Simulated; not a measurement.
# VO2 (P4_2/mnm): settings compared, part 2 of 2

Earlier steps stand in the parts before.

## (3) Single point, RPBE, collinear spin, ferromagnetic start, 9.69 Å³/atom (volume scaled by 0.94)

Input file input.yaml:

```yaml
crystal:
  lattice:
    - [4.4151925128, 0.0, 0.0]
    - [0.0, 4.4151925128, 0.0]
    - [0.0, 0.0, 2.9823009287]
  atoms:
    - { symbol: V, position: [0.5, 0.5, 0.5], spin: 2.0 }
    - { symbol: V, position: [0.0, 0.0, 0.0], spin: 2.0 }
    - { symbol: O, position: [0.200358, 0.799642, 0.5] }
    - { symbol: O, position: [0.799642, 0.200358, 0.5] }
    - { symbol: O, position: [0.700358, 0.700358, 0.0] }
    - { symbol: O, position: [0.299642, 0.299642, 0.0] }
hamiltonian:
  xc: rpbe
  pseudopotentials: { kind: paw }
magnetization:
  spin_polarized: true
kpoints:
  mp_grid: { grid: [6, 6, 9] }
scf:
  occupations: { method: fermi_dirac, width: 0.05 }
output:
  forces: true
  stress: true
  eigenvalues: true
```

Potentials or basis: built-in PAW.

On the command line:

```console
dft run input.yaml --threads 2 --pin off --max-ram 5120MiB --backend cpu --events-out ev --progress --plain --runs-dir out
```

Wall time 7 s (2 threads of Arm Neoverse V2, shared host); peak memory 0.45 GiB.

Results (log left out):

```yaml
Free_energy: -8114.1366 eV
Pressure: 11.2 GPa
Largest_force: 0.206 eV/Å
Band_gap_on_the_k_mesh: none (metal or under the smearing width)
Net_moment: 2.00 μB per cell
Absolute_moment: 2.52 μB per cell
Site_moments: V +0.83; O -0.06 μB
```

Caveat: the pressure holds a Pulay correction of +0.8 GPa for the finite cutoff; semilocal functionals often make such compounds metallic where correlation or magnetic order opens a gap, which also shifts bond lengths; the PAW data sets come from PBE, with cores solved anew for the run's functional, which leaves a small shift of forces and pressure.

## (4) Single point, RPBE, collinear spin, ferromagnetic start, 9.90 Å³/atom (volume scaled by 0.96)

input.yaml, as its differences from that of step 3:

```diff
@@ -2,5 +2,5 @@
   lattice:
-    - [4.4151925128, 0.0, 0.0]
-    - [0.0, 4.4151925128, 0.0]
-    - [0.0, 0.0, 2.9823009287]
+    - [4.4462864423, 0.0, 0.0]
+    - [0.0, 4.4462864423, 0.0]
+    - [0.0, 0.0, 3.0033037399]
   atoms:
```

On the command line:

```console
dft run input.yaml --threads 2 --pin off --max-ram 5120MiB --backend cpu --events-out ev --progress --plain --runs-dir out
```

Wall time 7.4 s (2 threads of Arm Neoverse V2, shared host); peak memory 0.45 GiB.

The run converged. Its results:

- Free energy: -8114.2016 eV
- Pressure: 5.7 GPa
- Largest force: 0.212 eV/Å
- Band gap on the k mesh: none (metal or under the smearing width)
- Net moment: 2.00 μB per cell
- Absolute moment: 2.56 μB per cell
- Site moments: V +0.85; O -0.06 μB

Caveat: the pressure holds a Pulay correction of +0.7 GPa for the finite cutoff; semilocal functionals often make such compounds metallic where correlation or magnetic order opens a gap, which also shifts bond lengths; the PAW data sets come from PBE, with cores solved anew for the run's functional, which leaves a small shift of forces and pressure.

## (5) Single point, RPBE, collinear spin, ferromagnetic start, 10.10 Å³/atom (volume scaled by 0.98)

input.yaml, as its differences from that of step 4:

```diff
@@ -2,5 +2,5 @@
   lattice:
-    - [4.4462864423, 0.0, 0.0]
-    - [0.0, 4.4462864423, 0.0]
-    - [0.0, 0.0, 3.0033037399]
+    - [4.4769514558, 0.0, 0.0]
+    - [0.0, 4.4769514558, 0.0]
+    - [0.0, 0.0, 3.024016834]
   atoms:
```

On the command line:

```console
dft run input.yaml --threads 2 --pin off --max-ram 5120MiB --backend cpu --events-out ev --progress --plain --runs-dir out
```

Wall time 8.2 s (2 threads of Arm Neoverse V2, shared host); peak memory 0.45 GiB.

It converged, with:

```
Free energy            : -8114.2262 eV
Pressure               : 0.8 GPa
Largest force          : 0.217 eV/Å
Band gap on the k mesh : none (metal or under the smearing width)
Net moment             : 2.00 μB per cell
Absolute moment        : 2.61 μB per cell
Site moments           : V +0.86; O -0.07 μB
```

Caveat: the pressure holds a Pulay correction of +0.7 GPa for the finite cutoff; semilocal functionals often make such compounds metallic where correlation or magnetic order opens a gap, which also shifts bond lengths; the PAW data sets come from PBE, with cores solved anew for the run's functional, which leaves a small shift of forces and pressure.

## (6) Single point, RPBE, collinear spin, ferromagnetic start, 10.31 Å³/atom

input.yaml, as its differences from that of step 5:

```diff
@@ -2,5 +2,5 @@
   lattice:
-    - [4.4769514558, 0.0, 0.0]
-    - [0.0, 4.4769514558, 0.0]
-    - [0.0, 0.0, 3.024016834]
+    - [4.5072020454, 0.0, 0.0]
+    - [0.0, 4.5072020454, 0.0]
+    - [0.0, 0.0, 3.04445]
   atoms:
@@ -25 +25,5 @@
   eigenvalues: true
+  write_density: true
+  write_potential: true
+  elf: true
+  volumetric_format: npy
```

Potentials or basis: built-in PAW.

On the command line:

```console
dft run input.yaml --threads 2 --pin off --max-ram 5120MiB --backend cpu --events-out ev --progress --plain --runs-dir out
```

Wall time 11 s (2 threads of Arm Neoverse V2, shared host); peak memory 0.46 GiB.

It converged, with:

| Quantity | Value |
| --- | --- |
| Free energy | -8114.2151 eV |
| Pressure | -3.6 GPa |
| Largest force | 0.221 eV/Å |
| Band gap on the k mesh | none (metal or under the smearing width) |
| Net moment | 2.00 μB per cell |
| Absolute moment | 2.65 μB per cell |
| Site moments | V +0.87; O -0.07 μB |

Caveat: the pressure holds a Pulay correction of +0.7 GPa for the finite cutoff; semilocal functionals often make such compounds metallic where correlation or magnetic order opens a gap, which also shifts bond lengths; the PAW data sets come from PBE, with cores solved anew for the run's functional, which leaves a small shift of forces and pressure.

## (7) Single point, RPBE, collinear spin, ferromagnetic start, 10.51 Å³/atom (volume scaled by 1.02)

input.yaml, as its differences from that of step 6:

```diff
@@ -2,5 +2,5 @@
   lattice:
-    - [4.5072020454, 0.0, 0.0]
-    - [0.0, 4.5072020454, 0.0]
-    - [0.0, 0.0, 3.04445]
+    - [4.5370519355, 0.0, 0.0]
+    - [0.0, 4.5370519355, 0.0]
+    - [0.0, 0.0, 3.0646125081]
   atoms:
@@ -25,5 +25 @@
   eigenvalues: true
-  write_density: true
-  write_potential: true
-  elf: true
-  volumetric_format: npy
```

On the command line:

```console
dft run input.yaml --threads 2 --pin off --max-ram 5120MiB --backend cpu --events-out ev --progress --plain --runs-dir out
```

Run time: 9.1 s. Hardware: 2 threads of Arm Neoverse V2, shared host; peak memory 0.46 GiB.

The run converged. Its results:

- Free energy: -8114.1722 eV
- Pressure: -7.5 GPa
- Largest force: 0.226 eV/Å
- Band gap on the k mesh: none (metal or under the smearing width)
- Net moment: 2.00 μB per cell
- Absolute moment: 2.70 μB per cell
- Site moments: V +0.89; O -0.08 μB

Caveat: the pressure holds a Pulay correction of +0.7 GPa for the finite cutoff; semilocal functionals often make such compounds metallic where correlation or magnetic order opens a gap, which also shifts bond lengths; the PAW data sets come from PBE, with cores solved anew for the run's functional, which leaves a small shift of forces and pressure.

## (8) Single point, RPBE, collinear spin, ferromagnetic start, 10.72 Å³/atom (volume scaled by 1.04)

input.yaml, as its differences from that of step 7:

```diff
@@ -2,5 +2,5 @@
   lattice:
-    - [4.5370519355, 0.0, 0.0]
-    - [0.0, 4.5370519355, 0.0]
-    - [0.0, 0.0, 3.0646125081]
+    - [4.5665141372, 0.0, 0.0]
+    - [0.0, 4.5665141372, 0.0]
+    - [0.0, 0.0, 3.084513147]
   atoms:
```

On the command line:

```console
dft run input.yaml --threads 2 --pin off --max-ram 5120MiB --backend cpu --events-out ev --progress --plain --runs-dir out
```

Run time: 9.2 s. Hardware: 2 threads of Arm Neoverse V2, shared host; peak memory 0.46 GiB.

It converged, with:

| Quantity | Value |
| --- | --- |
| Free energy | -8114.1009 eV |
| Pressure | -11.0 GPa |
| Largest force | 0.229 eV/Å |
| Band gap on the k mesh | none (metal or under the smearing width) |
| Net moment | 2.00 μB per cell |
| Absolute moment | 2.74 μB per cell |
| Site moments | V +0.90; O -0.08 μB |

Caveat: the pressure holds a Pulay correction of +0.7 GPa for the finite cutoff; semilocal functionals often make such compounds metallic where correlation or magnetic order opens a gap, which also shifts bond lengths; the PAW data sets come from PBE, with cores solved anew for the run's functional, which leaves a small shift of forces and pressure.

## (9) Single point, RPBE, collinear spin, ferromagnetic start, 10.93 Å³/atom (volume scaled by 1.06)

input.yaml, as its differences from that of step 8:

```diff
@@ -2,5 +2,5 @@
   lattice:
-    - [4.5665141372, 0.0, 0.0]
-    - [0.0, 4.5665141372, 0.0]
-    - [0.0, 0.0, 3.084513147]
+    - [4.5956009987, 0.0, 0.0]
+    - [0.0, 4.5956009987, 0.0]
+    - [0.0, 0.0, 3.1041602572]
   atoms:
```

Potentials or basis: built-in PAW.

On the command line:

```console
dft run input.yaml --threads 2 --pin off --max-ram 5120MiB --backend cpu --events-out ev --progress --plain --runs-dir out
```

It took 9.6 s on 2 threads of Arm Neoverse V2, shared host; peak memory 0.46 GiB.

It converged, with:

* Free energy: -8114.0039 eV
* Pressure: -14.1 GPa
* Largest force: 0.232 eV/Å
* Band gap on the k mesh: none (metal or under the smearing width)
* Net moment: 2.00 μB per cell
* Absolute moment: 2.79 μB per cell
* Site moments: V +0.91; O -0.09 μB

Caveat: the pressure holds a Pulay correction of +0.7 GPa for the finite cutoff; semilocal functionals often make such compounds metallic where correlation or magnetic order opens a gap, which also shifts bond lengths; the PAW data sets come from PBE, with cores solved anew for the run's functional, which leaves a small shift of forces and pressure.

## (10) Equation of state, RPBE, collinear spin, ferromagnetic start

Potentials or basis: built-in PAW.

This step only gathers the single runs of the series.

Results:

```
Equilibrium volume                        : 10.14 Å³/atom
Bulk modulus at fixed shape and positions : 223 GPa
Pressure derivative of the bulk modulus   : 4.6
```

Energy against volume, from the lowest point:
| volume (Å³/atom) | energy (meV/atom) |
| --- | --- |
| 9.689 | 14.93 |
| 9.896 | 4.10 |
| 10.102 | 0.00 |
| 10.308 | 1.84 |
| 10.514 | 8.99 |
| 10.720 | 20.88 |
| 10.926 | 37.04 |

Caveat: the potentials were made for another functional, which shifts forces and pressure; the cell was scaled at fixed shape and fractional positions, which overstates the stiffness of a crystal with free parameters, most of all of layers and chains.
